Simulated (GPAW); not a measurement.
Runs of GPAW 26.7.0 on AlN. It takes space group P6_3mc (No. 186, hexagonal). The conventional cell has a = 3.113 Å, b = 3.113 Å, c = 4.981 Å, α = 90.00°, β = 90.00°, γ = 120.00°. Al (site symmetry 3m) has 4 N at 1.89 Å as nearest neighbours. N (site symmetry 3m) is surrounded by 4 Al at 1.89 Å. 

```tsv
task	level	potentials or basis	cell	k mesh	cutoff (eV)	smearing	maxiter	eigensolver	optimizer	fmax	max steps	gap on the mesh (eV)	pressure (GPa)	relaxed volume (Å³/atom)	largest force (eV/Å)
electron localisation function	LDA	the program's PAW data sets (release 1.2.1) made for this functional, pw	as given	10 × 10 × 6	800	fermi-dirac 0.05 eV	150	-	-	-	-	4.28	-3.9	-	0.12
relaxation of cell and atoms	BLYP	PAW data sets generated in the run's folder for this functional, pw	relaxed	7 × 7 × 5	800	fermi-dirac 0.05 eV	150	davidson	BFGS	0.02 eV/Å	60	4.24	-0.1	(a)	-
relaxation of cell and atoms	PBEsol	PAW data sets generated in the run's folder for this functional, pw	relaxed	7 × 7 × 5	800	fermi-dirac 0.05 eV	150	-	BFGS	0.02 eV/Å	60	4.08	0.1	10.50	0.01
single point	PBEsol	PAW data sets generated in the run's folder for this functional, pw	as given	10 × 10 × 6	800	gaussian 0.1 eV	150	-	-	-	-	4.16	(b)	-	0.13
single point	HSE06	GPAW PAW data sets (gpaw-data 1.2.1), pw	as given	6 × 6 × 4	600	fermi-dirac 0.05 eV	60	-	-	-	-	(c)	-	-	0.13
```

Alike in all rows: no spin polarisation.

Problem. Estimate the missing entries.

Solution. (a) 10.81; (b) 1.1; (c) 5.61.

Caveats: the real-space grid changes only in steps as the cell moves (some runs); exact exchange converges slowly with the k mesh, and this mesh is small (some runs); the PAW data sets were made with another functional, which shifts forces and pressure a little (some runs).

A k mesh can miss the band edges.

Runs at the PBE level aren't shown here.

Time and hardware: 5 timed runs behind this (inputs of 4 atoms) took 28 s to 24 min of wall time each (median 82 s), on 1 to 4 threads or MPI ranks of various AMD EPYC, Arm Neoverse and Intel Xeon processors. Of these: PBEsol single point, 28 s on one thread; PBEsol cell relaxation, 82 s on one thread; BLYP cell relaxation, 2.3 min on one thread; HSE06 single point, 24 min on 4 MPI ranks. Each time covers all that its run computed. The hosts were shared with other jobs, which can slow a run.
